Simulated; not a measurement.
**CuPt under changes of volume**

One of the cells (13.644 Å³/atom); the others are scaled copies at fixed shape and fractional positions:

```xyz
2
Lattice="1.3623 0.7865 4.2445 -1.3623 0.7865 4.2445 0.0000 -1.5730 4.2445" Properties=species:S:1:pos:R:3 pbc="T T T"
Pt    0.0000    0.0000    6.3667
Cu    0.0000    0.0000    0.0000
```

The cell comes from a database or a generator and needn't be the stable form of this composition.

| Item | Value |
| --- | --- |
| Program | unnamed code |
| Functional | LDA |
| Potentials or basis | all-electron LAPW, scalar-relativistic |
| Cutoff | 288 eV (chosen from the basis error) |
| Basis error allowed | 0.001 eV/atom |
| k mesh | 11 × 11 × 11 |
| Occupations | fermi-dirac, width 0.05 eV |
| Spin | no spin polarisation |

```tsv
volume (Å³/atom)	energy over the lowest point (meV/atom)	pressure (GPa)
12.825	?	?
13.098	0.00	-0.6
13.371	5.15	-5.4
13.644	17.96	-9.6
13.916	37.50	-13.3
14.189	62.95	-16.5
14.462	93.57	-19.4
```

Task: What does the run at 12.825 Å³/atom give?

Result: Energy over the lowest point 3.59 meV/atom; pressure 4.9 GPa.

Worked out: A Birch-Murnaghan fit of order 3 (a polynomial in V^(-2/3)) to the other rows has its minimum at 13.07 Å³/atom, just outside them, with B0 = V·E''(V) = 251 GPa and B' = 5.4 at fixed shape and positions, which overstates the stiffness. It gives 3.68 meV/atom at 12.825 Å³/atom, against the run's 3.59, and -dE/dV = 5.0 GPa, against 4.9.

Energies are extrapolated to zero smearing.

Time and hardware: 7 timed runs behind this (LDA single point; inputs of 2 atoms) took 50 to 75 s of wall time each (median 56 s), on one thread of Intel Xeon at 2.7 GHz. Launch command: `dft run input.yaml --threads 1 --pin off --max-ram 3072MiB --backend cpu --events-out ev --progress --plain --runs-dir out`. The hosts were shared, and the program was a development build.
